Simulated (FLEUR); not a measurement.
# SbAs (R3m) in FLEUR: notebook

One crystal, SbAs, is run at these levels: LDA; tasks: band structure, equation of state.

Everything below comes from runs of FLEUR MaX-R8.1 (later development tree). Logs are shortened: lines on timing, memory, paths and dates and some standing lists are left out, and cuts for length are marked.

**1. The structure**

The structure is trigonal, space group R3m (No. 160). The conventional cell has a = 4.065 Å, b = 4.065 Å, c = 11.150 Å, α = 90.00°, β = 90.00°, γ = 120.00°. Sb (site symmetry 3m) is surrounded by 3 As at 2.73 Å. Around As (site symmetry 3m) lie 3 Sb at 2.73 Å.

The cell is a database's computed one.

**2. Band structure, LDA**

Input file inp.xml:

```xml
<?xml version="1.0" encoding="UTF-8" standalone="no"?>
<fleurInput fleurInputVersion="0.39">
   <comment>
      SbAs                                                                                                
   </comment>
   <calculationSetup>
      <cutoffs Kmax="4.22" Gmax="13.1" GmaxXC="13.1" numbands="0"/>
      <scfLoop itmax="60" minDistance="0.00001" maxIterBroyd="15" imix="Anderson" alpha="0.05" precondParam="0.0" spinf="2.0" sdNocoIR="T"/>
      <coreElectrons ctail="T" frcor="F" kcrel="0" coretail_lmax="0"/>
      <xcFunctional name="vwn" relativisticCorrections="F"/>
      <magnetism jspins="1"/>
      <soc l_soc="F" theta="0.0" phi="0.0" spav="F"/>
      <expertModes spex="0" secvar="F"/>
      <geometryOptimization l_f="F" forcealpha="1.0" forcemix="BFGS" epsdisp="0.00001" epsforce="0.00001"/>
      <ldaU l_linMix="F" mixParam="0.05" spinf="1.0"/>
   </calculationSetup>
   <cell>
      <bzIntegration valenceElectrons="42.0" mode="hist" fermiSmearingEnergy="0.00183747">
         <kPointListSelection listName="default-1"/>
         <!-- k-points included here -->
         <xi:include xmlns:xi="http://www.w3.org/2001/XInclude" href="kpts.xml"> </xi:include>
      </bzIntegration>
      <!-- symmetry operations included here -->
      <xi:include xmlns:xi="http://www.w3.org/2001/XInclude" href="sym.xml"> </xi:include>
      <bulkLattice scale="1.0">
         <bravaisMatrix>
[... 35 lines left out ...]
         <lo type="SCLO" l="1" n="3" eDeriv="1"/>
         <lo type="HELO" l="2" n="4" eDeriv="0"/>
         <lo type="HELO" l="2" n="4" eDeriv="1"/>
         <lo type="SCLO" l="0" n="4" eDeriv="2"/>
         <lo type="SCLO" l="3" n="4" eDeriv="2"/>
      </species>
   </atomSpecies>
   <atomGroups>
      <atomGroup species="Antimony (Sb)">
         <relPos label="                   1">-.2290984100 -.2290984100 -.2290984100</relPos>
         <force calculate="T" relaxXYZ="TTT"/>
      </atomGroup>
      <atomGroup species="Arsenic (As)">
         <relPos label="                   2">.2291004100 .2291004100 .2291004100</relPos>
         <force calculate="T" relaxXYZ="TTT"/>
      </atomGroup>
   </atomGroups>
   <output dos="F" band="F" slice="F">
      <checks vchk="F" cdinf="F"/>
      <bandDOS minEnergy="-.5*Htr" maxEnergy="0.5*Htr" sigma="0.015" storeEVData="T"/>
      <vacuumDOS vacdos="F" integ="F" star="F" nstars="0" locx1="0.0" locy1="0.0" locx2="0.0" locy2="0.0" nstm="0" tworkf="0.0"/>
      <unfoldingBand unfoldBand="F" supercellX="1" supercellY="1" supercellZ="1"/>
      <plotting iplot="0" polar="F">
         <plot TwoD="T" vec1="  1.0  0.0  0.0" vec2="  0.0  1.0  0.0" vec3="  0.0  0.0  1.0" zero="  0.0  0.0  0.0" file="plot"/>
      </plotting>
      <chargeDensitySlicing numkpt="0" minEigenval="0.0" maxEigenval="0.0" nnne="0" pallst="F"/>
      <specialOutput eonly="F"/>
      <moessbauerParams electricFieldGradient="T" isomerShift="T" coreHyperfine="T" valenceHyperfine="T"/>
      <magneticCircularDichroism mcd="F" energyLo="-10.0" energyUp="0.0"/>
   </output>
  <!-- We include the file relax.xml here to enable relaxations (see documentation) -->
  <xi:include xmlns:xi="http://www.w3.org/2001/XInclude" href="relax.xml"> <xi:fallback/> </xi:include>
</fleurInput>
```

Input file crystal.txt:

```
SbAs
&input cartesian=F /
2.0327141219  1.1735880455  3.7165943000
-2.0327141219  1.1735880455  3.7165943000
0.0000000000  -2.3471760909  3.7165943000
1.8897261246
1.0 1.0 1.0

2
51 0.7709015900  0.7709015900  0.7709015900
33 0.2291004100  0.2291004100  0.2291004100

&kpt div1=8 div2=8 div3=8 gamma=T /
```

Input file inp.xml (bands):

```
<?xml version="1.0" encoding="UTF-8" standalone="no"?>
<fleurInput fleurInputVersion="0.39">
   <comment>
      SbAs                                                                                                
   </comment>
   <calculationSetup>
      <cutoffs Kmax="4.22" Gmax="13.1" GmaxXC="13.1" numbands="0"/>
      <scfLoop itmax="60" minDistance="0.00001" maxIterBroyd="15" imix="Anderson" alpha="0.05" precondParam="0.0" spinf="2.0" sdNocoIR="T"/>
      <coreElectrons ctail="T" frcor="F" kcrel="0" coretail_lmax="0"/>
      <xcFunctional name="vwn" relativisticCorrections="F"/>
      <magnetism jspins="1"/>
      <soc l_soc="F" theta="0.0" phi="0.0" spav="F"/>
      <expertModes spex="0" secvar="F"/>
      <geometryOptimization l_f="F" forcealpha="1.0" forcemix="BFGS" epsdisp="0.00001" epsforce="0.00001"/>
      <ldaU l_linMix="F" mixParam="0.05" spinf="1.0"/>
   </calculationSetup>
   <cell>
      <bzIntegration valenceElectrons="42.0" mode="hist" fermiSmearingEnergy="0.00183747">
         <kPointListSelection listName="path-1"/>
         <!-- k-points included here -->
         <xi:include xmlns:xi="http://www.w3.org/2001/XInclude" href="kpts.xml"> </xi:include>
      </bzIntegration>
      <!-- symmetry operations included here -->
      <xi:include xmlns:xi="http://www.w3.org/2001/XInclude" href="sym.xml"> </xi:include>
      <bulkLattice scale="1.0">
         <bravaisMatrix>
[... 34 lines left out ...]
         <lo type="SCLO" l="1" n="3" eDeriv="0"/>
         <lo type="SCLO" l="1" n="3" eDeriv="1"/>
         <lo type="HELO" l="2" n="4" eDeriv="0"/>
         <lo type="HELO" l="2" n="4" eDeriv="1"/>
         <lo type="SCLO" l="0" n="4" eDeriv="2"/>
         <lo type="SCLO" l="3" n="4" eDeriv="2"/>
      </species>
   </atomSpecies>
   <atomGroups>
      <atomGroup species="Antimony (Sb)">
         <relPos label="                   1">-.2290984100 -.2290984100 -.2290984100</relPos>
         <force calculate="T" relaxXYZ="TTT"/>
      </atomGroup>
      <atomGroup species="Arsenic (As)">
         <relPos label="                   2">.2291004100 .2291004100 .2291004100</relPos>
         <force calculate="T" relaxXYZ="TTT"/>
      </atomGroup>
   </atomGroups>
   <output dos="F" band="T" slice="F">
      <checks vchk="F" cdinf="F"/>
      <bandDOS minEnergy="-.5*Htr" maxEnergy="0.5*Htr" sigma="0.015" storeEVData="T"/>
      <vacuumDOS vacdos="F" integ="F" star="F" nstars="0" locx1="0.0" locy1="0.0" locx2="0.0" locy2="0.0" nstm="0" tworkf="0.0"/>
      <unfoldingBand unfoldBand="F" supercellX="1" supercellY="1" supercellZ="1"/>
      <plotting iplot="0" polar="F">
         <plot TwoD="T" vec1="  1.0  0.0  0.0" vec2="  0.0  1.0  0.0" vec3="  0.0  0.0  1.0" zero="  0.0  0.0  0.0" file="plot"/>
      </plotting>
      <chargeDensitySlicing numkpt="0" minEigenval="0.0" maxEigenval="0.0" nnne="0" pallst="F"/>
      <specialOutput eonly="F"/>
      <moessbauerParams electricFieldGradient="T" isomerShift="T" coreHyperfine="T" valenceHyperfine="T"/>
      <magneticCircularDichroism mcd="F" energyLo="-10.0" energyUp="0.0"/>
   </output>
  <!-- We include the file relax.xml here to enable relaxations (see documentation) -->
  <xi:include xmlns:xi="http://www.w3.org/2001/XInclude" href="relax.xml"> <xi:fallback/> </xi:include>
</fleurInput>
```

Potentials or basis: all-electron, FLAPW.

The run is started by

```sh
inpgen -f crystal.txt -profile fastHighL
# inp.xml edited to the form shown
fleur_MPI
fleur_MPI   # second run, on inp.xml (bands)
```

What it wrote:

```text
Welcome to FLEUR        (www.flapw.de)
      MaX-Release 8.1          (www.max-centre.eu)

 ========== k-point set info ==========
 Selected k-point list: default-1
 k-point list type: mesh
 8 x 8 x 8
 Number of k points: 65

 ------------Calculation Setup---------------------------
 Number of MPI-tasks      :            1
 Number of PE/node        :            1
 Number of OMP-threads    :            1
 Most efficient MPI parallelization for:
           1           5          13          65
 Additional eigenvalue parallelization possible
 Number of basis functions:          549
 Approximate size of matrices (H+S) per k-point:         0.009 GB
 --------------------------------------------------------
 Iteration:     1   Distance:       5.40096987 me/bohr^3
 Iteration:     2   Distance:       5.00150546 me/bohr^3
 Iteration:     3   Distance:       2.47858663 me/bohr^3
 Iteration:     4   Distance:       0.92935527 me/bohr^3
 Iteration:     5   Distance:       0.73733726 me/bohr^3
 Iteration:     6   Distance:       0.10535654 me/bohr^3
 Iteration:     7   Distance:       0.07747723 me/bohr^3
 Iteration:     8   Distance:       0.02369473 me/bohr^3
 Iteration:     9   Distance:       0.00483063 me/bohr^3
 Iteration:    10   Distance:       0.00415830 me/bohr^3
 Iteration:    11   Distance:       0.00053380 me/bohr^3
 Iteration:    12   Distance:       0.00014587 me/bohr^3
 Iteration:    13   Distance:       0.00013358 me/bohr^3
 Iteration:    14   Distance:       0.00003024 me/bohr^3
 Iteration:    15   Distance:       0.00000512 me/bohr^3

 ********************************************************************
 Run finished successfully
 Stop message:
   all done
 ********************************************************************
```

output (bands):

```text
Welcome to FLEUR        (www.flapw.de)
      MaX-Release 8.1          (www.max-centre.eu)

 ========== k-point set info ==========
 Selected k-point list: path-1
 k-point list type: path
 Number of k points: 60

 ------------Calculation Setup---------------------------
 Number of MPI-tasks      :            1
 Number of PE/node        :            1
 Number of OMP-threads    :            1
 Most efficient MPI parallelization for:
           1           2           3           4           5           6          10          12          15          20          30          60
 Additional eigenvalue parallelization possible
 Number of basis functions:          549
 Approximate size of matrices (H+S) per k-point:         0.009 GB
 --------------------------------------------------------
 Fermi energy correction for metals:
 Fermi energy in bands.* files may not be consistent with last density.
 Please correct it manually (e.g. in band.gnu file).

 Note: Band structure data (together with different weights) is also stored in the banddos.hdf file.
       A convenient way of extracting and plotting the data from that file is by making use of the

 ********************************************************************
 Run finished successfully
 Stop message:
   Charge density postprocessing done.
 ********************************************************************
```

out.xml (last iteration):

```text
<iteration numberForCurrentRun="   15" overallNumber="   15">
         <energyParameters units="Htr">
            <atomicEP atomType="1" spin="1" branch="5s" branchLowest="-5.04" branchHighest="0.69" value="-0.1401755861"/>
            <atomicEP atomType="1" spin="1" branch="5p" branchLowest="-3.32" branchHighest="1.38" value="0.1006310771"/>
            <atomicEP atomType="1" spin="1" branch="5d" branchLowest="-0.79" branchHighest="2.62" value="0.3115809738"/>
            <atomicEP atomType="1" spin="1" branch="4f" branchLowest="-9.99" branchHighest="1.75" value="0.4622867902"/>
            <loAtomicEP atomType="1" spin="1" branch="4p" branchLowest="-27.12" branchHighest="-3.32" value="-3.3319852678"/>
            <loAtomicEP atomType="1" spin="1" branch="4p" branchLowest="-27.12" branchHighest="-3.32" value="-3.3319852678"/>
            <loAtomicEP atomType="1" spin="1" branch="4d" branchLowest="-18.54" branchHighest="-0.79" value="-0.8225145299"/>
            <loAtomicEP atomType="1" spin="1" branch="4d" branchLowest="-18.54" branchHighest="-0.79" value="-0.8225145299"/>
            <loAtomicEP atomType="1" spin="1" branch="5s" branchLowest="-5.04" branchHighest="0.69" value="-0.1401755861"/>
            <loAtomicEP atomType="1" spin="1" branch="4f" branchLowest="-9.99" branchHighest="1.75" value="0.4622881463"/>
            <atomicEP atomType="2" spin="1" branch="4s" branchLowest="-6.53" branchHighest="0.50" value="-0.1735635672"/>
            <atomicEP atomType="2" spin="1" branch="4p" branchLowest="-4.47" branchHighest="1.16" value="0.1124530076"/>
            <atomicEP atomType="2" spin="1" branch="3d" branchLowest="-9.99" branchHighest="-1.06" value="-1.0632942571"/>
            <atomicEP atomType="2" spin="1" branch="4f" branchLowest="-9.99" branchHighest="3.15" value="0.5143594844"/>
            <loAtomicEP atomType="2" spin="1" branch="3p" branchLowest="-47.43" branchHighest="-4.47" value="-4.4739231313"/>
            <loAtomicEP atomType="2" spin="1" branch="3p" branchLowest="-47.43" branchHighest="-4.47" value="-4.4739231313"/>
            <heloAtomicEP atomType="2" spin="1" branch="4d" branchLowest="1.73" branchHighest="1.73" value="1.7303258256"/>
            <heloAtomicEP atomType="2" spin="1" branch="4d" branchLowest="1.73" branchHighest="1.73" value="1.7303258256"/>
            <loAtomicEP atomType="2" spin="1" branch="4s" branchLowest="-6.53" branchHighest="0.50" value="-0.1735635672"/>
            <loAtomicEP atomType="2" spin="1" branch="4f" branchLowest="-9.99" branchHighest="3.15" value="0.5143617632"/>
         </energyParameters>
         <eigenvalues>
            <eigenvaluesAt spin="1" ikpt="1" k_x="0.00000000" k_y="0.00000000" k_z="0.00000000">
                      -4.4714993325       -4.4714993325       -4.4709963721       -3.3222521617       -3.3222521617
                      -3.3212625652       -1.0741871615       -1.0741871615       -1.0737273012       -1.0737273012
                      -1.0734939358       -0.8254644990       -0.8254644990       -0.8243905273       -0.8243905273
                      -0.8241099805       -0.2497069566        0.0422008233        0.1682619104        0.1848311846
                       0.1848311846        0.3190755187        0.3541413494        0.3541413494        0.4760016278
                       0.4760016278        0.4815746731        0.5294891377        0.5452378760        0.5452378760
                       0.5499624998        0.9643773873        0.9643773873
            </eigenvaluesAt>
            <eigenvaluesAt spin="1" ikpt="2" k_x="0.00000000" k_y="0.00000000" k_z="0.12500000">
                      -4.4714993501       -4.4714993343       -4.4709964093       -3.3222523138       -3.3222522345
[... 58 lines left out ...]
            <totalCharge value="83.9999999947"/>
         </allElectronCharges>
         <moessbauerParams unitsHFF="kG" unitsIS="e/bohr^3" unitsEFG="Htr/bohr^2">
            <coreIsomerShift atomType="1" isTotal="211806.99260">
               <shell n="1" l="0" isomerShift="184233.60160"/>
               <shell n="2" l="0" isomerShift="21759.78672"/>
               <shell n="2" l="1" isomerShift="548.59000"/>
               <shell n="3" l="0" isomerShift="4260.57245"/>
               <shell n="3" l="1" isomerShift="116.34525"/>
               <shell n="4" l="0" isomerShift="888.09657"/>
               <shell n="3" l="2" isomerShift="0.00002"/>
            </coreIsomerShift>
            <coreIsomerShift atomType="2" isTotal="35582.74884">
               <shell n="1" l="0" isomerShift="31817.35298"/>
               <shell n="2" l="0" isomerShift="3230.62373"/>
               <shell n="2" l="1" isomerShift="30.46363"/>
               <shell n="3" l="0" isomerShift="504.30851"/>
            </coreIsomerShift>
            <isomerShift atomType="1" nucleusRadius="0.0001171" averageDensity="211908.53394"/>
            <isomerShift atomType="2" nucleusRadius="0.0000996" averageDensity="35628.73992"/>
            <electricFieldGradient atomType="1" VXX="0.42099" VYY="0.42099" VZZ="-0.84198" asymParam="0.00000">
            </electricFieldGradient>
            <electricFieldGradient atomType="2" VXX="0.13059" VYY="0.13059" VZZ="-0.26118" asymParam="0.00000">
            </electricFieldGradient>
         </moessbauerParams>
         <totalEnergy                                    value="    -8736.2104311356" units="Htr">
            <sumOfEigenvalues                            value="    -5224.8467543322">
               <coreElectrons value="-5159.4535685879"/>
               <valenceElectrons value="-65.3931857443"/>
            </sumOfEigenvalues>
            <densityCoulombPotentialIntegral value="-14039.0359901611"/>
            <densityEffectivePotentialIntegral value="-14365.1312207250"/>
            <chargeDenXCDenIntegral value="-245.9882348027"/>
            <FockExchangeEnergyValence value="0.0000000000"/>
            <FockExchangeEnergyCore value="0.0000000000"/>
            <atomTypeDependentContributions atomType="1">
               <electronNucleiInteractionDifferentMTs value="7848.7677500669"/>
               <MadelungTerm value="-28.7831025648"/>
            </atomTypeDependentContributions>
            <atomTypeDependentContributions atomType="2">
               <electronNucleiInteractionDifferentMTs value="2717.4267626531"/>
               <MadelungTerm value="-16.0110523604"/>
            </atomTypeDependentContributions>
            <tkbTimesEntropy value="0.0000586313"/>
            <freeEnergy value="-8736.2104897669"/>
            <extrapolationTo0K value="-8736.2104604513"/>
         </totalEnergy>
         <densityConvergence units="me/bohr^3">
            <chargeDensity spin="1" distance="0.0000051174"/>
         </densityConvergence>
      </iteration>
```

Wall time 3.3 min (1 thread of Arm Neoverse V1, shared host); peak memory 0.1 GiB.

Results:

```yaml
Free_energy: -237724.3980 eV
Band_gap_along_the_path: none (metal or under the smearing width)
Valence_electrons_inside_the_program's_atomic_spheres: Sb 18.59; As 19.19 (radii Sb 2.46, As 2.32 bohr)
```

Levels at the corners of the path, in eV from the Fermi level:
| point | band 19 | band 20 | band 21 | band 22 | band 23 | band 24 |
| --- | --- | --- | --- | --- | --- | --- |
| Γ | -2.30 | -1.84 | -1.84 | 1.81 | 2.76 | 2.76 |
| L | -2.38 | -2.34 | -0.56 | -0.27 | 0.38 | 1.03 |
| B1 | -5.19 | -4.89 | -1.13 | 0.92 | 4.64 | 4.72 |
| B | -5.19 | -4.89 | -1.13 | 0.92 | 4.64 | 4.72 |
| Z | -1.51 | -1.51 | -0.75 | 0.63 | 0.63 | 1.41 |
| Γ | -2.30 | -1.84 | -1.84 | 1.81 | 2.76 | 2.76 |
| X | -5.46 | -3.30 | -3.09 | 2.83 | 2.91 | 4.86 |
| Q | -5.46 | -3.30 | -3.09 | 2.83 | 2.91 | 4.86 |
| F | -5.50 | -3.84 | -3.69 | 1.57 | 4.88 | 5.81 |
| P1 | -5.50 | -3.31 | -2.81 | 2.17 | 3.40 | 5.10 |
| Z | -1.51 | -1.51 | -0.75 | 0.63 | 0.63 | 1.41 |
| L | -2.38 | -2.34 | -0.56 | -0.27 | 0.38 | 1.03 |
| P | -5.50 | -3.31 | -2.81 | 2.17 | 3.40 | 5.10 |

Core levels (eV from the Fermi level):
```
atom                                                                                                                                           levels
1 Sb  1s1/2 -30246.6, 2s1/2 -4598.8, 2p1/2 -4304.4, 2p3/2 -4053.0, 3s1/2 -897.8, 3p1/2 -777.3, 3p3/2 -730.9, 4s1/2 -144.2, 3d3/2 -517.2, 3d5/2 -507.6
2 As                                                                        1s1/2 -11690.7, 2s1/2 -1479.0, 2p1/2 -1322.3, 2p3/2 -1285.8, 3s1/2 -184.6
```

Caveat: spin-orbit coupling is left out, which moves the levels of the heavy elements.

**3. Equation of state, LDA, 25.00 Å³/atom (volume scaled by 0.94)**

Changes to inp.xml since step 2:

```diff
@@ -6,3 +6,3 @@
    <calculationSetup>
-      <cutoffs Kmax="4.22" Gmax="13.1" GmaxXC="13.1" numbands="0"/>
+      <cutoffs Kmax="4.36" Gmax="13.5" GmaxXC="13.5" numbands="0"/>
       <scfLoop itmax="60" minDistance="0.00001" maxIterBroyd="15" imix="Anderson" alpha="0.05" precondParam="0.0" spinf="2.0" sdNocoIR="T"/>
@@ -24,3 +24,3 @@
       <xi:include xmlns:xi="http://www.w3.org/2001/XInclude" href="sym.xml"> </xi:include>
-      <bulkLattice scale="1.0">
+      <bulkLattice scale="0.9795861087">
          <bravaisMatrix>
@@ -34,3 +34,3 @@
       <species name="Antimony (Sb)" element="Sb" atomicNumber="51">
-         <mtSphere radius="2.46" gridPoints="813" logIncrement="0.016"/>
+         <mtSphere radius="2.38" gridPoints="813" logIncrement="0.016"/>
          <atomicCutoffs lmax="10" lnonsphr="8"/>
@@ -51,3 +51,3 @@
       <species name="Arsenic (As)" element="As" atomicNumber="33">
-         <mtSphere radius="2.32" gridPoints="767" logIncrement="0.016"/>
+         <mtSphere radius="2.25" gridPoints="767" logIncrement="0.016"/>
          <atomicCutoffs lmax="9" lnonsphr="7"/>
```

Potentials or basis: all-electron, FLAPW.

The run is started by

```sh
inpgen -f crystal.txt -profile fastHighL
# inp.xml edited to the form shown
fleur_MPI
```

Wall time 3.3 min (1 thread of Arm Neoverse V1, shared host); peak memory 0.1 GiB.

It converged, with:

```
Free energy                                           : -237724.4209 eV
Band gap on the k mesh                                : none (metal or under the smearing width)
Valence electrons inside the program's atomic spheres : Sb 18.41; As 19.05 (radii Sb 2.38, As 2.25 bohr)
```

**4. Equation of state, LDA, 25.53 Å³/atom (volume scaled by 0.96)**

Changes to inp.xml since step 3:

```diff
@@ -24,3 +24,3 @@
       <xi:include xmlns:xi="http://www.w3.org/2001/XInclude" href="sym.xml"> </xi:include>
-      <bulkLattice scale="0.9795861087">
+      <bulkLattice scale="0.9864848297">
          <bravaisMatrix>
```

The run is started by

```sh
inpgen -f crystal.txt -profile fastHighL
# inp.xml edited to the form shown
fleur_MPI
```

It took 3.5 min on 1 thread of Arm Neoverse V1, shared host; peak memory 0.1 GiB.

It converged, with:

| Quantity | Value |
| --- | --- |
| Free energy | -237724.4219 eV |
| Band gap on the k mesh | none (metal or under the smearing width) |
| Valence electrons inside the program's atomic spheres | Sb 18.39; As 19.03 (radii Sb 2.38, As 2.25 bohr) |

[end of part 1 of 2]
